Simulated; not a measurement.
## Two runs on HgPt

The cell comes from COD entry 1523215, which wasn't checked; take it as a given geometry. The listed cell was then made from it by scaling, straining or moving an atom.

First run: DFT, PBE, all-electron PAW with datasets made for the crystal, scalar-relativistic.

Command: `dft run input.yaml --threads 1 --pin off --max-ram 2048MiB --backend cpu --events-out ev --progress --plain --runs-dir out` The run took about 22 s on 1 thread of a shared machine.

```yaml
crystal:
  lattice:
    - [2.9206343379, 0.0, 0.0]
    - [0.0, 2.9206343379, 0.0]
    - [0.0, 0.0, 3.7601569648]
  atoms:
    - { symbol: Hg, position: [0.0, 0.0, 0.0] }
    - { symbol: Pt, position: [0.5, 0.5, 0.5] }
kpoints:
  mp_grid: { grid: [12, 12, 10] }
scf:
  occupations: { method: fermi_dirac, width: 0.03 }
hamiltonian:
  xc: pbe
  pseudopotentials: { kind: all_electron, datasets: crystal }
output:
  forces: true
  stress: true
  eigenvalues: true
  efg: { contact_densities: true }
```

Result: converged; pressure 24.3 GPa; no gap on the k mesh; 9 SCF iterations.

No spin–orbit coupling, which matters for the heavy atoms here.

A second input differs as follows:

```diff
@@ -11,4 +11,6 @@
 scf:
   occupations: { method: fermi_dirac, width: 0.03 }
+  convergence: { dr2_threshold: 1.0e-14 }
+  max_iter: 100
 hamiltonian:
   xc: pbe
```

Q: Does the change harm the result?

A: Not here: the run converged; energy at zero smearing 0.0 meV/atom from the first run; pressure 24.3 GPa; no gap on the k mesh; 14 SCF iterations, so the odd setting did no harm in this case.
